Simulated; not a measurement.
## O-17 NMR of the central transition in Cd₂SnO₄

Cell: a computed structure from the Materials Project (it need not be an observed phase), atoms as given.

Space group Fd-3m:1 (No. 227); a = 9.3318 Å.

| site | Wyckoff | site symmetry | x | y | z |
| --- | --- | --- | --- | --- | --- |
| Cd | 16d | .-3m | 0.1250 | 0.3750 | 0.8750 |
| Sn | 8a | -43m | 0.5000 | 0.5000 | 0.0000 |
| O | 32e | .3m | 0.3758 | 0.6242 | 0.1242 |

One atom of each set is listed; the run and its k-mesh use a cell of 14 atoms with edges of 6.60, 6.60, 6.60 Å.

Level of theory: DFT, PBE, plane waves and PAW, scalar-relativistic, 420 eV cutoff, Γ-centred 5×5×5 k-points, Fermi–Dirac smearing 0.02 eV.

O-17 has I = 5/2 and Q = -25.58 mb (Pyykkö 2018); at 14.1 T its Larmor frequency is ν₀ = 81.4 MHz. Only the quadrupole interaction is simulated: positions count from each site's isotropic chemical shift, and J coupling is left out, as are shift anisotropy and dipolar coupling, which fast spinning averages.

(1) Simulate the second-order pattern (fast magic-angle spinning, Gaussian broadening 0.1 kHz) of site O (1 Sn at 2.01 Å, 3 Cd at 2.34 Å).

Answers

(1) The calculation gives C_Q = -6.36 MHz and η = 0.00, so ν_Q = 0.954 MHz and the centre of gravity lies at -36.6 ppm (-2.98 kHz).

```tsv
offset (kHz)	height
-7.715	0
-7.411	4
-7.107	7
-6.802	6
-6.498	7
-6.193	7
-5.889	7
-5.584	7
-5.280	8
-4.976	8
-4.671	89
-4.367	74
-4.062	56
-3.758	50
-3.453	46
-3.149	45
-2.845	45
-2.540	47
-2.236	50
-1.931	56
-1.627	67
-1.322	100
-1.018	97
-0.714	0
```

An axis of threefold or higher order runs through O, so V_zz lies along it and η is zero.

Without spin–orbit coupling (the program notes it for Cd and Sn) the gradients can shift by some per cent, and by up to a factor of two, as the program warns. With a gap of 0.12 eV under a smearing of 0.02 eV the band edges are partly filled, so small gradients can hang on the smearing and the k-mesh.

Run time: the run behind this (14 atoms in its input) took 17 s (wall time) on one thread of Intel Xeon Platinum 8259CL (Skylake/Cascade Lake), with a peak memory of 0.67 GiB. Command: `dft run input.yaml --threads 1 --pin off --max-ram 2560MiB --backend cpu --events-out ev --progress --plain --runs-dir out`. The host was shared with other jobs. The program was a development build.
